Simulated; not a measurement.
BaP2Rh2:

```
CELL_PARAMETERS angstrom
-1.97503 1.97503 6.39543
1.97503 -1.97503 6.39543
1.97503 1.97503 -6.39543
ATOMIC_POSITIONS crystal
Ba 0.00000 0.00000 0.00000
Rh 0.25000 0.75000 0.50000
Rh 0.75000 0.25000 0.50000
P 0.34907 0.34907 0.00000
P 0.65093 0.65093 0.00000
```

The cell is a database's computed one.

- Program: an electronic-structure code
- Task: relaxation of cell and atoms
- Functional: BLYP
- Dispersion: D3(BJ)
- Potentials or basis: built-in PAW
- Cutoff: 420 eV (not typed: the program's choice for these potentials)
- k mesh: 9 × 9 × 9
- Occupations: fermi-dirac, width 0.05 eV
- Spin: no spin polarisation

At the start: volume 19.96 Å³/atom.

Problem. How do energy, volume and symmetry change on relaxing?

Solution. It ends after 5 steps and the volume is 19.45 Å³/atom (-2.6 %); space group I4/mmm (No. 139, to 0.05 Å).

Step by step:
| step | energy change (eV) | largest force (eV/Å) | volume (Å³) |
| --- | --- | --- | --- |
| 1 | 0.0000 | 0.6479 | 99.79 |
| 2 | -0.0331 | 0.1628 | 95.14 |
| 3 | -0.0478 | 0.0410 | 97.23 |
| 4 | -0.0479 | 0.0080 | 97.24 |
| 5 | -0.0474 | 0.0082 | 97.24 |

Final structure:
```
Ba Rh P
1.0
    -1.97060    1.97060    6.26039
     1.97060   -1.97060    6.26039
     1.97060    1.97060   -6.26039
Ba Rh P
1 2 2
Direct
  0.00000 0.00000 0.00000
  0.25000 0.75000 0.50000
  0.75000 0.25000 0.50000
  0.35392 0.35392 0.00000
  0.64608 0.64608 0.00000
```

Caveat: the plane-wave basis is chosen anew once the cell has moved, so the energies of steps on either side of that aren't comparable; the PAW data sets come from PBE, with cores solved anew for the run's functional, which leaves a small shift of forces and pressure.

Cost: the BLYP+D3(BJ) cell relaxation behind this (5 atoms in its input) took 12 s on 2 threads of AMD EPYC 9R45 (Zen 5), with a peak memory of 0.59 GiB. The command was `dft run input.yaml --threads 2 --pin off --max-ram 5632MiB --backend cpu --events-out ev --progress --plain --runs-dir out`. The host was shared with other jobs. The program was a development build.
